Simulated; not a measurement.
A plane-wave DFT run (scalar-relativistic PAW potentials unless the input names others): input and command.

```yaml
crystal:
  lattice:
    - [7.85114422, 0.0, 0.0]
    - [3.92215928, 6.8012596, 0.0]
    - [-0.00178532, -0.00103135, 9.60644514]
  atoms:
    - { symbol: Te, position: [0.3336810859, 0.3336810859, 0.7109053901] }
    - { symbol: Te, position: [0.6663189141, 0.6663189141, 0.2890946099] }
    - { symbol: Au, position: [0.0, 0.0, 0.0] }
basis:
  ecutwfc: 420
kpoints:
  mp_grid: { grid: [9, 9, 7] }
hamiltonian:
  xc: pbesol
scf:
  occupations: { method: gaussian, width: 0.1 }
  max_iter: 100
output:
  forces: true
  eigenvalues: true
  stress: true
```

```bash
dft run input.yaml --threads 1 --pin off --max-ram 2560MiB --backend cpu --events-out ev --progress --plain --runs-dir out
```

Abridged log:
```
Pseudopotentials: kind: paw
Pseudopotential: Te, paw, valence charge 16, recommended cutoff 420 eV (normal)
Pseudopotential: Au, paw, valence charge 19, recommended cutoff 420 eV (normal)
Functional definition: PBEsol
Crystal: 3 atoms, lattice volume = 512.962 Å³
Basis set: ecut = 420 eV, 10027 PW (Γ), exchange–correlation on 108×108×144 points (8 copies of the dense FFT grid, shifted against one another)
Bands: 31, of which v1, the nominal top of the filled ones, is band 26 counted from 1 (25 counted from 0)
Symmetry: 4 space group operations
Space group: C2/m (ITA 12), of the structure as read, at distance tolerance 8.0e-5 Å
k-points: 160 of 567
Initial density: superposition of atomic densities (neutral atoms: chi_scale 0, normalization atom), corrected by the library's trained network
Initial wavefunctions: pseudopotential atomic-orbital guess
Functional: x = pbesol(κ = 0.804, μ = 0.12345679), c = pbesol(β = 0.046)
SCF iter   1: F=—  HF=-26799.982575 eV  |F-HF|=—  |Δ(HF+E_count)|=         —  Δρ=3.78e-3  dr2=4.72e-1  ethr=1.77e-3  ⟨swp⟩=7.2  Hψ=20254  notcnv=0
SCF iter   2: F=—  HF=-26800.052685 eV  |F-HF|=—  |Δ(HF+E_count)|=   7.01e-2  Δρ=7.45e-3  dr2=1.68e0  ethr=9.26e-4  ⟨swp⟩=3.0  Hψ=7168  notcnv=0  recentre
SCF iter   3: F=—  HF=-26799.955933 eV  |F-HF|=—  |Δ(HF+E_count)|=   9.68e-2  Δρ=9.85e-4  dr2=7.09e-3  ethr=9.26e-4  ⟨swp⟩=2.0  Hψ=5441  notcnv=0
SCF iter   4: F=—  HF=-26799.955483 eV  |F-HF|=—  |Δ(HF+E_count)|=   4.50e-4  Δρ=4.28e-4  dr2=1.91e-3  ethr=1.39e-5  ⟨swp⟩=1.1  Hψ=6249  notcnv=0
SCF iter   5: F=—  HF=-26799.955582 eV  |F-HF|=—  |Δ(HF+E_count)|=   9.92e-5  Δρ=1.51e-4  dr2=4.26e-4  ethr=3.75e-6  ⟨swp⟩=1.0  Hψ=4960  notcnv=0
SCF iter   6: F=—  HF=-26799.955572 eV  |F-HF|=—  |Δ(HF+E_count)|=   1.09e-5  Δρ=6.92e-5  dr2=4.78e-5  ethr=8.35e-7  ⟨swp⟩=2.0  Hψ=7040  notcnv=0
SCF iter   7: F=—  HF=-26799.955682 eV  |F-HF|=—  |Δ(HF+E_count)|=   1.10e-4  Δρ=5.63e-5  dr2=2.72e-5  ethr=9.38e-8  ⟨swp⟩=2.0  Hψ=5920  notcnv=0
SCF iter   8: F=—  HF=-26799.955685 eV  |F-HF|=—  |Δ(HF+E_count)|=   3.35e-6  Δρ=5.01e-5  dr2=1.99e-5  ethr=5.32e-8  ⟨swp⟩=1.0  Hψ=4960  notcnv=0
SCF iter   9: F=—  HF=-26799.955685 eV  |F-HF|=—  |Δ(HF+E_count)|=   1.06e-7  Δρ=2.17e-5  dr2=4.20e-6  ethr=3.91e-8  ⟨swp⟩=1.0  Hψ=4960  notcnv=0
SCF iter  10: F=—  HF=-26799.955685 eV  |F-HF|=—  |Δ(HF+E_count)|=   1.86e-7  Δρ=1.49e-5  dr2=1.63e-6  ethr=8.24e-9  ⟨swp⟩=2.0  Hψ=5518  notcnv=0
SCF iter  11: F=-26799.955685 eV  HF=-26799.955685 eV  |F-HF|=1.02e-8  |Δ(HF+E_count)|=   1.26e-7  Δρ=2.14e-6  dr2=7.19e-8  ethr=1.96e-10  ⟨swp⟩=5.0  Hψ=21106  notcnv=0
SCF 1 converged in 11 iterations: F = -26799.955685 eV  dr2 = 7.19e-8
SCF converged after 11 iterations
Free energy (F): -26799.955685 eV
Harris-Foulkes:  -26799.955685 eV  (|F-HF|=1.02e-8)
Internal energy: -26799.744550 eV  (E = F + TS)
E sigma→0 (E₀):  -26799.850118 eV
Entropy (-TS):   -0.211135 eV (-70.378 meV/atom)
Fermi energy:    -3.354740 eV
--- Forces (eV/Å), atoms counted from 1 ---
  atom   1  Te     0.00156250     0.00090263     0.07806273
  atom   2  Te    -0.00156250    -0.00090263    -0.07806273
  atom   3  Au     0.00000000     0.00000000     0.00000000
--- Stress (GPa, compression-positive) ---
       -0.430439       0.001209      -0.000645
        0.001209      -0.431833      -0.000373
       -0.000645      -0.000373      -0.380576
  P = ⅓ Tr σ = -0.4143 GPa (-4.143 kbar)
```

Q: The run was meant for a cell not far from equilibrium. What is wrong with this input?

A: The fault is a lattice typed in bohr (lattice vectors times 1.890). Setting it back cures it. The run converged all the same, with an energy at zero smearing 3.5 eV/atom above the reference's, pressure -0.41 GPa, largest force 0.078 eV/Å, no gap on the mesh, so convergence alone doesn't show that an input is right. A reference run of the cell with lattice vectors 4.1546 0.0000 0.0000; 2.0755 3.5991 0.0000; -0.0009 -0.0005 5.0835 Å and the atoms in their places converged with pressure 0.01 GPa, largest force 0.012 eV/Å, no gap on the mesh.

Time: 37 s on 1 thread of AMD EPYC 9R45 96-Core Processor (Zen 5) (shared host), peak memory 1.8 GiB.